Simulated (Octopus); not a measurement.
Wanted: the native input for an Octopus 16.4 run.

| Property | Result |
| --- | --- |
| Task | single point |
| Functional | PBEsol |
| Potentials or basis | pseudodojo_pbesol (PseudoDojo 0.4, PBEsol) |
| Grid spacing | 0.118 Å |
| k mesh | 8 × 8 × 8 |
| Occupations | fermi-dirac, width 0.05 eV |
| Spin | no spin polarisation |
| Eigensolver | chebyshev_filter |
| k-point symmetries used | yes |
| ConvRelDens | 3e-07 |
| ExtraStates | 10 |
| DerivativesOrder | 8 |

TaRu:

```
CELL_PARAMETERS angstrom
3.18700 0.00000 0.00000
0.00000 3.18700 0.00000
0.00000 0.00000 3.18700
ATOMIC_POSITIONS crystal
Ta 0.50000 0.50000 0.50000
Ru 0.00000 0.00000 0.00000
```

One way to write it, as run:

inp

```
CalculationMode = gs
UnitsOutput = eV_Angstrom
PeriodicDimensions = 3
ExperimentalFeatures = yes
PseudopotentialSet = pseudodojo_pbesol
%LatticeParameters
 1*angstrom | 1*angstrom | 1*angstrom
%
%LatticeVectors
 3.187 | 0 | 0
 0 | 3.187 | 0
 0 | 0 | 3.187
%
%ReducedCoordinates
 "Ta" | 0.5 | 0.5 | 0.5
 "Ru" | 0 | 0 | 0
%
%Spacing
 0.11803704*angstrom | 0.11803704*angstrom | 0.11803704*angstrom
%
DerivativesOrder = 8
%KPointsGrid
 8 | 8 | 8
%
KPointsUseSymmetries = yes
XCFunctional = gga_x_pbe_sol + gga_c_pbe_sol
SmearingFunction = fermi_dirac
Smearing = 0.05*eV
ExtraStates = 10
Eigensolver = chebyshev_filter
ConvRelDens = 3e-7
MaximumIter = 120
```

Potentials or basis: pseudodojo_pbesol (PseudoDojo 0.4, PBEsol).

Command:

```sh
$ OMP_NUM_THREADS=1 octopus > out.log
```

Results of the run:

The band gap on the k mesh is none (metal or under the smearing width).

It took 5.6 min on 1 thread of Arm Neoverse V1, with other jobs on the host, peak memory 0.89 GiB.
